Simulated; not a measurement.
LuH3: a ladder of calculations

Cell of run 1: a computed structure from the Materials Project (it need not be an observed phase), taken as it stands.

Space group P-3c1 (No. 165); a = 6.0948, c = 6.3777 Å, γ = 120.00°.

```csv
site,Wyckoff,site symmetry,x,y,z
Lu,6f,.2.,0.6624,0.0000,0.2500
H7,12g,1,0.3200,0.9663,0.4105
H19,2a,32.,0.0000,0.0000,0.2500
H21,4d,3..,0.6667,0.3333,0.3115
```

One atom of each set is listed.

All runs are DFT with the program (plane waves and PAW, scalar-relativistic unless spin–orbit coupling is named, Γ-centred meshes, Fermi–Dirac smearing where given) in this cell.

Run 1: PBE, atoms as given; 420 eV, 5×5×5 k-points, smearing 0.02 eV.
Run 2: r2SCAN, atoms as given; 500 eV, 5×5×5 k-points, smearing 0.02 eV.
Run 3: PBE with spin–orbit coupling, atoms as given; 420 eV, 5×5×5 k-points, smearing 0.02 eV.

| run | Lu V_zz (η) | H7 V_zz (η) | H19 V_zz (η) | H21 V_zz (η) |
| --- | --- | --- | --- | --- |
| 1 | 9.03 (0.23) | -0.26 (0.85) | -0.68 (0.00) | -0.64 (0.00) |
| 2 | 8.71 (0.23) | -0.26 (0.86) | -0.69 (0.00) | -0.64 (0.00) |
| 3 | ? | ? | ? | ? |

V_zz in 10²¹ V/m².

**Question.** Estimate the row of run 3.

**Answer.** Lu: 9.14 (0.23); H7: -0.26 (0.85); H19: -0.68 (0.00); H21: -0.64 (0.00). It lies nearest to run 1, from whose tensors on these sites it differs by 0.12 at most (largest principal value of the difference, on Lu). Taken one at a time, the functional (r2SCAN with its higher cutoff) moves the tensors on these sites by up to 0.32 (largest principal value of the change, on Lu), spin–orbit coupling by 0.12 (Lu).

In runs 1, 2, 3 the gap is small for the k-mesh or the smearing, and small gradients can still move by 0.1 × 10²¹ V/m² or more.

Cost: 3 timed runs behind this (inputs of 24 atoms) took 59 s to 9 min of wall time each, on one thread of Arm Neoverse V1. Launch command: `dft run input.yaml --threads 1 --pin off --max-ram 2560MiB --backend cpu --events-out ev --progress --plain --runs-dir out`. The hosts were shared, and the program was a development build.
